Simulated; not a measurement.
Could GaNi exist in this structure?

Plane-wave DFT with scalar-relativistic PAW potentials. The crystal relaxes under PBE to Pm-3m with a = 2.918 Å, 12.42 Å³/atom. No spin polarisation.

```cif
data_structure
_symmetry_space_group_name_H-M 'Pm-3m'
_symmetry_Int_Tables_number 221
_cell_length_a 2.9181
_cell_length_b 2.9181
_cell_length_c 2.9181
_cell_angle_alpha 90.000
_cell_angle_beta 90.000
_cell_angle_gamma 90.000
_cell_volume 24.85
loop_
_atom_site_label
_atom_site_type_symbol
_atom_site_symmetry_multiplicity
_atom_site_Wyckoff_symbol
_atom_site_fract_x
_atom_site_fract_y
_atom_site_fract_z
_atom_site_occupancy
Ga1 Ga 1 a 0.00000 0.00000 0.00000 1
Ni1 Ni 1 b 0.50000 0.50000 0.50000 1
```

Problem. Test it against the elements, against displacements at the zone centre and against strain.

Solution.
- Energy over the elements: -0.353 eV/atom (PBE, standard states in the same functional, gases uncorrected)
- Optical modes at Γ: all 3 real, at 212 cm⁻¹ (PBEsol, no gap at this level, so no LO-TO term)
- Least eigenvalue of the elastic tensor: 30 GPa (PBEsol, smearing 0.15 eV on a cell relaxed with it; where the run has no gap this value hangs on mesh and smearing)

It passes all three tests. So it is a local minimum against everything tried and bound against the elements. Modes at other wave vectors, other structures and decomposition into other compounds weren't tested here. The modes and the tensor belong to cells relaxed at their own level (11.87 Å³/atom for the tensor), not to the cell shown; modes and shear constants soften as a cell grows, so the larger cell shown may fail a test that the smaller one passes.

Timing: 7 timed runs behind this took 4.8 to 79 s of wall time each (median 17 s), on 1 to 4 threads of Arm Neoverse V1 or Arm Neoverse V2 (where recorded). Among them: PBE cell relaxation (2 atoms), 7.1 s on 2 threads; PBEsol phonon run, 40 s on one thread; PBEsol elastic-constant run (2 atoms), 79 s on one thread. Each time covers all that its run computed. Some hosts were shared, and the program was a development build.
